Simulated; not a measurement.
# Li₃Hg: stiffness from a series of strains

```
CELL_PARAMETERS angstrom
0.00000 3.28050 3.28050
3.28050 0.00000 3.28050
3.28050 3.28050 0.00000
ATOMIC_POSITIONS crystal
Li 0.25000 0.25000 0.25000
Li 0.75000 0.75000 0.75000
Li 0.50000 0.50000 0.50000
Hg 0.00000 0.00000 0.00000
```

Atom numbers follow the list: Li1, Li2, Li3, Hg4.

The geometry is COD entry 1539517, unchecked; take it as a test cell. It is an old determination, and later ones may differ.

No spin–orbit coupling, which matters for the heavy atoms here.

All numbers below come from DFT, LDA, all-electron LAPW, scalar-relativistic.

Numerical set-up: a Γ-centred 10×10×10 k mesh, Fermi–Dirac smearing of 0.08 eV, basis error target 0.5 meV/atom, no spin polarisation.

The strain is applied along the Cartesian axes of the cell as listed (the other components stay zero). Fractional coordinates are held (clamped ions).

σ is the change of stress from the unstrained cell, whose pressure is -2.92 GPa (positive in compression); in σ tension is positive, so slopes are stress–strain coefficients at that pressure. In a metal the k mesh adds noise.

Only quantities that a quadratic follows smoothly over the whole series are listed; rougher ones are left out.

```
    εzz  σzz (GPa)  σxx (GPa)
-0.0200      -0.47      -0.38
 0.0000       0.00       0.00
 0.0100       0.20       0.18
 0.0200       0.39       0.35
```

(1) Fit the series and read off the stiffness at zero strain.

(2) One run, at εzz = -0.0100, is withheld. Predict its row.

Results:

(1) Least-squares fits y = p0 + p1 x + p2 x² to the rows give σzz (GPa): p1 = 21.5, p2 = -95; σxx (GPa): p1 = 18.3, p2 = -39. So C11 = 21 GPa and C12 = 18 GPa, which gives B = (C11 + 2 C12)/3 = 19 GPa.

(2) The fits give -0.23, -0.19; the run gave -0.23, -0.19.

Run times: 5 timed runs behind this (inputs of 4 atoms) needed 13 to 19 s of wall time each (median 17 s), on one thread of Intel Xeon 6975P-C (Granite Rapids). Launch command: `dft run input.yaml --threads 1 --pin off --max-ram 4096MiB --backend cpu --events-out ev --progress --plain --runs-dir out`. The hosts were shared with other jobs. The program was a development build.
